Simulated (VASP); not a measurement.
# MoP: molecular dynamics at constant energy

MoP, P-6m2 (no. 187), 8 atoms in the cell. PBE, molecular dynamics; PAW potentials Mo, P (PBE set).

Ensemble: NVE; Starting temperature (K): 1600.

## Input

INCAR:
```
  GGA = PE
  PREC = Normal
  ENCUT = 260
  EDIFF = 1E-6
  NELMIN = 4
  NELM = 60
  ALGO = Fast
  LREAL = Auto
  LASPH = T
  ISMEAR = -1
  SIGMA = 0.069
  ISYM = 0
  LWAVE = F
  LCHARG = F
  IBRION = 0
  NSW = 60
  POTIM = 2.0
  TEBEG = 1600
  ISIF = 2
  RANDOM_SEED = 474003 0 0
  MDALGO = 2
  SMASS = -3
  KPAR = 2
```

KPOINTS:
```
k-points
0
Monkhorst-Pack
  4 2 2
```

POSCAR:
```
MoP
1.0
    3.2230000000      0.0000000000      0.0000000000
    0.0000000000      5.5823997528      0.0000000000
    0.0000000000      0.0000000000      6.3820000000
Mo P
4 4
Direct
    0.0000000000      0.0000000000      0.0000000000
    0.0000000000      0.0000000000      0.5000000000
    0.5000000000      0.5000000000      0.0000000000
    0.5000000000      0.5000000000      0.5000000000
    0.0000000000      0.3333333334      0.2500000000
    0.0000000000      0.3333333334      0.7500000000
    0.5000000000      0.8333333334      0.2500000000
    0.5000000000      0.8333333334      0.7500000000
```

Commands:
```
cat potpaw_PBE.64/Mo/POTCAR potpaw_PBE.64/P/POTCAR > POTCAR
mpirun -np 2 vasp_std > vasp.out
```

## Result

- Rise of the mean potential energy above the start (meV/atom): 88.8
- Mean temperature (K): 818
- Electronic steps per ionic step after the first: 5.1

Course of the run:

| Time (fs) | Temperature (K) | Potential energy less the first (meV/atom) |
|---|---|---|
| 2 | 1600 | 0.0 |
| 12 | 931 | 76.1 |
| 20 | 233 | 155.4 |
| 30 | 541 | 120.3 |
| 38 | 1114 | 55.1 |
| 48 | 971 | 71.5 |
| 56 | 559 | 118.4 |
| 66 | 563 | 117.8 |
| 74 | 877 | 82.2 |
| 84 | 1023 | 65.5 |
| 92 | 847 | 85.6 |
| 102 | 705 | 101.8 |
| 110 | 841 | 86.2 |
| 120 | 915 | 77.8 |

The mean temperature lies below the starting 1600 K, since the atoms start on their sites and part of their kinetic energy turns into potential energy.

REPORT:
```
MDALGO =   2
               SCALING =       0
                 CNEXP =     9.000   14.000
           RANDOM_SEED =            474003                0                0

   original number of atomic DOF:         21
   number of independent constraints:      0
   number of active DOF:                  21

========================================
         MD step No.       1
========================================

  Atomic velocities initialized by STEP_tb

  >Energies
                    E_tot             E_pot             E_kin               EPS                ES
   e_b>   -0.69178959E+02   -0.70626809E+02    0.14478499E+01    0.00000000E+00    0.00000000E+00

  >Temperature
               T_sim     T_inst
   tmprt>   1600.000   1600.143

  >Thermostat:
           s(n+1) sdot(n+1)      s(n)   sdot(n)        Qs
   s_b>   0.00000   0.00000   0.00000   0.00000  -3.00000

           RANDOM_SEED =            474003               48                0

[... steps left out ...]

========================================
         MD step No.      60
========================================

  >Energies
                    E_tot             E_pot             E_kin               EPS                ES
   e_b>   -0.69176508E+02   -0.70004745E+02    0.82823689E+00    0.00000000E+00    0.00000000E+00

  >Temperature
               T_sim     T_inst
   tmprt>   1600.000    915.355

  >Thermostat:
           s(n+1) sdot(n+1)      s(n)   sdot(n)        Qs
   s_b>   0.00000   0.00000   0.00000   0.00000  -3.00000

           RANDOM_SEED =            474003               48                0
```

OSZICAR:
```
N       E                     dE             d eps       ncg     rms          rms(c)
DAV:   1     0.882295514530E+02    0.88230E+02   -0.12936E+04   472   0.810E+02
DAV:   2    -0.653409409313E+02   -0.15357E+03   -0.14969E+03   542   0.188E+02
DAV:   3    -0.745307090262E+02   -0.91898E+01   -0.89505E+01   592   0.443E+01
DAV:   4    -0.747514971611E+02   -0.22079E+00   -0.21935E+00   560   0.704E+00
DAV:   5    -0.747602349208E+02   -0.87378E-02   -0.86960E-02   624   0.109E+00    0.497E+01
RMM:   6    -0.704071972037E+02    0.43530E+01   -0.18898E+01   444   0.180E+01    0.174E+01
RMM:   7    -0.708312748296E+02   -0.42408E+00   -0.80425E+00   457   0.108E+01    0.536E+00
RMM:   8    -0.706291595501E+02    0.20212E+00   -0.16682E+00   444   0.552E+00    0.294E+00
RMM:   9    -0.706209166227E+02    0.82429E-02   -0.26949E-01   461   0.235E+00    0.573E-01
RMM:  10    -0.706285422824E+02   -0.76257E-02   -0.87195E-02   507   0.961E-01    0.493E-01
RMM:  11    -0.706306101386E+02   -0.20679E-02   -0.17066E-02   546   0.406E-01    0.461E-01
RMM:  12    -0.706266286922E+02    0.39814E-02   -0.27990E-02   489   0.658E-01    0.363E-01
[... left out ...]
     59 T=   930. E= -.69176600E+02 F= -.70017796E+02 E0= -.70005222E+02  EK= 0.84120E+00 SP= 0.00E+00 SK= 0.00E+00
[... last step whole ...]
       N       E                     dE             d eps       ncg     rms          rms(c)
DAV:   1    -0.700046929835E+02    0.13103E-01   -0.20374E-02   861   0.180E+00    0.226E-02
RMM:   2    -0.700047334714E+02   -0.40488E-04   -0.58837E-04   432   0.144E-01    0.159E-02
RMM:   3    -0.700047431704E+02   -0.96990E-05   -0.10321E-04   501   0.426E-02    0.143E-02
RMM:   4    -0.700047446972E+02   -0.15269E-05   -0.18059E-05   495   0.161E-02    0.119E-02
RMM:   5    -0.700047447413E+02   -0.44069E-07   -0.26223E-06   276   0.632E-03
     60 T=   915. E= -.69176508E+02 F= -.70004745E+02 E0= -.69991553E+02  EK= 0.82824E+00 SP= 0.00E+00 SK= 0.00E+00
```

Limits: 120 fs of 8 atoms are too short for converged averages; the cell is only 3.2 Å across, so each atom moves in step with near copies of itself.

VASP 6.6.1 took 388 s on 2 cores (AMD EPYC 7R43 (Zen 3)), a shared host.
